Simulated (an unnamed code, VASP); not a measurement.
Two plane-wave programs on TiH2

INCAR

```
SYSTEM = TiH2
PREC = Accurate ; ENCUT = 520
EDIFF = 1E-6 ; ISMEAR = 1
SIGMA = 0.025 ; LREAL = .FALSE.
LASPH = .TRUE. ; NELM = 100
ALGO = Fast ; ISIF = 2
LWAVE = .FALSE. ; LCHARG = .TRUE.
GGA = RE ; LELF = .TRUE.
LVHAR = .TRUE. ; NBANDS = 14
```

File KPOINTS:

```
Automatic mesh
0
G
  12 12 12
  0 0 0
```

POSCAR

```
TiH2
1.0
   -1.7197774913      1.7197774913      2.2982432056
    1.7197774913     -1.7197774913      2.2982432056
    1.7197774913      1.7197774913     -2.2982432056
Ti H
1 2
Direct
    0.0000000000      0.0000000000      0.0000000000
    0.2500000000      0.7500000000      0.5000000000
    0.7500000000      0.2500000000      0.5000000000
```

Contents of input.yaml:

```yaml
crystal:
  lattice:
    - [-1.7197774913, 1.7197774913, 2.2982432056]
    - [1.7197774913, -1.7197774913, 2.2982432056]
    - [1.7197774913, 1.7197774913, -2.2982432056]
  atoms:
    - { symbol: Ti, position: [0.0, 0.0, 0.0] }
    - { symbol: H, position: [0.25, 0.75, 0.5] }
    - { symbol: H, position: [0.75, 0.25, 0.5] }
hamiltonian:
  xc: revpbe
  pseudopotentials: { kind: paw, core: large }
kpoints:
  mp_grid: { grid: [12, 12, 12] }
scf:
  occupations: { method: cold, width: 0.025 }
  n_extra_bands: 7
  mixing: { preconditioner: kerker }
output:
  forces: true
  stress: true
  eigenvalues: true
  dos: { projected: false, de: 0.05, nscf_kmesh: { grid: [18, 18, 18] } }
basis:
  ecutwfc: "33.1 Ry"
```

Alike in both runs: functional revPBE; k mesh 12 × 12 × 12; no spin polarisation.

|  | VASP | unnamed code |
| --- | --- | --- |
| version | VASP 6.6.1 | unnamed code |
| potentials or method | VASP PAW PBE potentials, release 64 (Ti_sv, H) | unnamed-code PAW |
| plane-wave cutoff (eV) | 520 | 450 |
| occupations | methfessel-paxton of order 1, width 0.025 eV | cold, width 0.025 eV |
| valence electrons in the cell | 14 | 14 |
| task | single point | density of states |

|  | VASP | unnamed code | unnamed code less VASP |
| --- | --- | --- | --- |
| gap on the k mesh at the Fermi level (eV) | none | none | - |
| pressure (GPa) | -19.0 | -19.0 | +0.05 |
| largest component of the traceless stress (GPa) | 0.71 | 0.69 | -0.020 |

A gap of «none» marks a metal or a gap that the smearing closes.

Caveats: so large a pressure means that the cell lies far from this level's equilibrium, or that cutoff or potentials fall short (VASP); the potentials were made for another functional, which shifts forces and pressure (VASP); the PAW data sets come from PBE, with cores solved anew for the run's functional, which leaves a small shift of forces and pressure (unnamed code); the density of states is complete only up to the lowest level of the last band computed (unnamed code).

Cost of the runs:

|  | VASP | unnamed code |
| --- | --- | --- |
| wall time | not given | 3.4 s |
| run on | 1 core | 2 threads |
| processor | Intel Xeon Platinum 8488C (Sapphire Rapids) | Intel Xeon Platinum 8488C (Sapphire Rapids) |
| launch command | `mpirun -np 1 vasp_std > vasp.out` | `dft run input.yaml --threads 2 --pin off --max-ram 5120MiB --backend cpu --events-out ev --progress --plain --runs-dir out` |

Each run was timed once on a host shared with other jobs, which can slow it. A time includes anything else that the run computed. The unnamed code was a development build. These times show the scale of the cost.
